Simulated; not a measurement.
## Property card for NiTe$_{2}$

All numbers below come from DFT PBEsol, scalar-relativistic, plane waves, PAW.

Settings: cutoff 420 eV, Γ-centred mesh 12×12×8 on the computed 3-atom cell, Gaussian smearing of 0.10 eV; no spin polarisation.

The structure is relaxed at this level of theory with its symmetry kept. Whether it is the stable form of this composition wasn't checked.

```
Ni Te
1.0
     3.82765    0.00000    0.00000
    -1.91382    3.31484    0.00000
     0.00000    0.00000    5.15857
Ni Te
1 2
Cartesian
  0.0000 0.0000 0.0000
  0.0000 2.2099 1.2967
  1.9138 1.1049 3.8618
```

| Item | Value |
| --- | --- |
| Space group | P-3m1 (No. 164) |
| Volume per atom | 21.82 Å³ |
| Formation energy from the elements' standard states (uncorrected) | -0.261 eV/atom |
| Kohn–Sham band gap | none (metal) |
| Density of states at the Fermi level | 1.53 states/eV per cell |
| Löwdin character within 0.5 eV of the Fermi level | Te 5p 61 %, Ni 3d 30 % |
| Bader charges (e) | Ni (1 in the cell) -0.06, Te (2 in the cell) 0.03 |

Spin-orbit coupling is left out, which matters for the bands of heavy elements. Spin polarisation was left out, and a magnetic state may lie lower.

A ferromagnetic start lost its moments in a first run, so spin was left out; other magnetic orders weren't tried.

Timing: 8 of the runs behind this took 3.1 s to 3.6 min of wall time each (median 2.3 min), on 1 to 4 threads of Intel Xeon at 2.5 GHz (Skylake/Cascade Lake), where recorded. Among them: PBEsol fixed-volume relaxation (4 runs), 2.1 to 2.5 min each on one thread; PBEsol cell relaxation, 3.6 min on one thread. Each time covers all that its run computed. Some hosts were shared, and the program was a development build.
